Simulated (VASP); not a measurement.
# Sr3SnO: equation of state with PBE

Sr3SnO:

```
Sn Sr O
1.0
     5.12000    0.00000    0.00000
     0.00000    5.12000    0.00000
     0.00000    0.00000    5.12000
Sn Sr O
1 3 1
Direct
  0.00000 0.00000 0.00000
  0.50000 0.50000 0.00000
  0.50000 0.00000 0.50000
  0.00000 0.50000 0.50000
  0.50000 0.50000 0.50000
```

```json
{
 "Program": "VASP 6.6.1",
 "Task": "equation of state",
 "Functional": "PBE",
 "Potentials or basis": "VASP PAW PBE potentials, release 64 (Sn_d, Sr_sv, O)",
 "Cutoff": "520 eV",
 "k mesh": "5 × 5 × 5",
 "Occupations": "fermi-dirac, width 0.05 eV",
 "Spin": "no spin polarisation",
 "Further INCAR settings": "ALGO = Normal; EDIFF = 1e-07; NBANDS = 33"
}
```

```
Equilibrium volume                      : 27.81 Å³/atom
Bulk modulus                            : 44 GPa
Pressure derivative of the bulk modulus : 4.3
```

Energy against volume, from the lowest point:
| volume (Å³/atom) | energy (meV/atom) |
| --- | --- |
| 25.233 | 39.02 |
| 25.770 | 23.56 |
| 26.307 | 12.31 |
| 26.844 | 4.88 |
| 27.380 | 0.90 |
| 27.917 | 0.00 |
| 28.454 | 1.89 |

All runs of the series together: 4.1 min on 1 thread of AMD EPYC 9R45 (Zen 5) (shared host).

PBE usually gives volumes a little too large and moduli too small. Zero-point motion and thermal expansion aren't in these numbers.
